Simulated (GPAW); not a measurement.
Write an ASE script for GPAW 26.7.0 that does the following.

```yaml
Task: equation of state
Functional: r2SCAN
Potentials_or_basis: GPAW PAW data sets (gpaw-data 1.2.1)
Cutoff: 600 eV
Basis: pw
k_mesh: 9 × 9 × 4
Occupations: fermi-dirac, width 0.05 eV
Spin: no spin polarisation
Maxiter: 150
Eos_scales: "[0.94, 0.96, 0.98, 1.0, 1.02, 1.04, 1.06]"
```

Ta:

```
Ta
1.0
     2.90037    0.00000    0.00000
    -1.45019    2.51180    0.00000
     0.00000    0.00000    5.16627
Ta
2
Cartesian
  0.0000 1.6745 1.2916
  1.4502 0.8373 3.8747
```

This isn't the form of Ta at room conditions, which is bcc.

The input as run:

run.py

```python
from ase import Atoms
from ase.eos import EquationOfState
from ase.io import Trajectory
from ase.units import GPa
from gpaw import GPAW, PW

atoms = Atoms(['Ta', 'Ta'],
              cell=[[2.9003720726, 0.0, 0.0],
                    [-1.4501860363, 2.5117958953, 0.0],
                    [0.0, 0.0, 5.166274]],
              scaled_positions=[[0.3333333333, 0.6666666667, 0.25],
                                [0.6666666667, 0.3333333333, 0.75]],
              pbc=True)

traj = Trajectory('eos.traj', 'w')
volumes, energies = [], []
for x in [0.94, 0.96, 0.98, 1.0, 1.02, 1.04, 1.06]:
    a = atoms.copy()
    a.set_cell(atoms.cell * x**(1 / 3), scale_atoms=True)
    calc = GPAW(mode=PW(600),
                xc='MGGA_X_R2SCAN+MGGA_C_R2SCAN',
                kpts={'size': (9, 9, 4), 'gamma': True},
                occupations={'name': 'fermi-dirac', 'width': 0.05},
                nbands=26,
                convergence={'density': 1e-05, 'energy': 1e-05},
                maxiter=150,
                txt=f'eos-{x:.2f}.txt')
    a.calc = calc
    energies.append(a.get_potential_energy(force_consistent=True))
    volumes.append(a.get_volume())
    p = -a.get_stress()[:3].mean() / GPa
    calc.write(f'eos-{x:.2f}.gpw')
    traj.write(a)
    print(f'{x:.2f} {volumes[-1]:10.4f} A^3 {energies[-1]:14.6f} eV {p:9.3f} GPa', flush=True)

v0, e0, B = EquationOfState(volumes, energies, eos='birchmurnaghan').fit()
print(f'V0 = {v0:.4f} A^3, E0 = {e0:.6f} eV, B0 = {B / GPa:.2f} GPa')
```

Potentials or basis: GPAW PAW data sets (gpaw-data 1.2.1), pw.

The run is started by

```console
$ OMP_NUM_THREADS=1 python run.py
```

It gave:

| Quantity | Value |
| --- | --- |
| Equilibrium volume | 18.59 Å³/atom (rough: see the caveat) |
| Bulk modulus at fixed shape and positions | 197 GPa (rough) |

Caveat: the cell was scaled at fixed shape and fractional positions, which overstates the stiffness of a crystal with free parameters, most of all of layers and chains; the PAW data sets were made with another functional, which shifts forces and pressure a little.

Wall time 8.9 min on 1 thread of Arm Neoverse V2, with other jobs on the host, peak memory 0.93 GiB.
